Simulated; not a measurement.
# Electric field gradients in K2PdC4S4N4

The cell is a structure deposited in the COD, ions relaxed with PBE at fixed cell.

Space group P2_1/c (No. 14); a = 4.2800, b = 12.9000, c = 11.1100 Å, β = 98.20°.

```csv
site,Wyckoff,site symmetry,x,y,z
K,4e,1,0.7205,0.8569,0.5322
Pd,2a,-1,0.0000,0.0000,0.0000
C7,4e,1,0.0328,0.9246,0.2768
C11,4e,1,0.2342,0.8431,0.7979
S15,4e,1,0.1444,0.8359,0.9384
S19,4e,1,0.7815,0.9067,0.1503
N23,4e,1,0.2975,0.8431,0.6983
N27,4e,1,0.1928,0.9338,0.3718
```

One atom of each set is listed.

All values are calculated (DFT, r2SCAN, plane waves and PAW, scalar-relativistic, 500 eV cutoff, Γ-centred 7×3×3 k-points, Fermi–Dirac smearing 0.02 eV), not measured.

V_zz is the principal component of the electric field gradient with the largest magnitude, η = (V_xx − V_yy)/V_zz and C_Q = eQV_zz/h.

K-41: I = 3/2, Q = 73.40 mb; ¹⁰⁵Pd: I = 5/2, Q = 660.0 mb; ³³S: I = 3/2, Q = -69.40 mb; ¹⁴N: I = 1, Q = 20.44 mb. Q values from Pyykkö, Mol. Phys. 116, 1328 (2018).

(1) What field gradients does the calculation give at each kind of site?

Answers

(1) 

```
site  atoms                                                      first shell  V_zz (10²¹ V/m²)     η  C_Q (MHz)
   K      4  5 N at 2.77–3.05 Å, 3 S at 3.33–3.64 Å; also 3 C at 3.42–3.60 Å             -1.26  0.76      -2.24
  Pd      2                                               4 S at 2.34–2.36 Å             -9.70  0.37       -155
  C7      4    1 N at 1.18 Å, 1 S at 1.66 Å, angle 174°; also 1 Pd at 3.21 Å             -3.25  0.02          –
 C11      4    1 N at 1.18 Å, 1 S at 1.66 Å, angle 177°; also 1 Pd at 3.28 Å             -3.06  0.10          –
 S15      4                1 C at 1.66 Å; also 1 Pd at 2.34 Å, 1 K at 3.33 Å              21.4  0.66      -35.9
 S19      4                               1 C at 1.66 Å; also 1 Pd at 2.36 Å              21.1  0.84      -35.3
 N23      4                           1 C at 1.18 Å; also 2 K at 2.77–2.87 Å             -5.77  0.49      -2.85
 N27      4                           1 C at 1.18 Å; also 3 K at 2.85–3.05 Å             -5.29  0.57      -2.62
```

At S15, N23 and N27 V_zz points along its bond to C (within 8°) in each case. At C7 and C11 V_zz points along the shorter of its two bonds, to N (within 1°) in each case.

C has no stable isotope with a ground-state quadrupole moment in the table, so no C_Q is given.

The largest force is 0.9 eV/Å, so the atoms aren't at the calculated equilibrium and relaxing them would move these values. Without spin–orbit coupling (the program notes it for Pd) the gradients can shift by some per cent, and by up to a factor of two, as the program warns. With these PAW files V_zz is typically within 2 to 3 % of all-electron values, but misses above 10 % occur on Pd. The database positions were far from equilibrium, so the relaxed structure may not be the compound's real one.

Time and hardware: the run behind this (30 atoms in its input) took 6.2 min of wall time on one thread of Arm Neoverse V2. The command was `dft run input.yaml --threads 1 --pin off --max-ram 3072MiB --backend cpu --events-out ev --progress --plain --runs-dir out`. The host was shared, and the program was a development build.
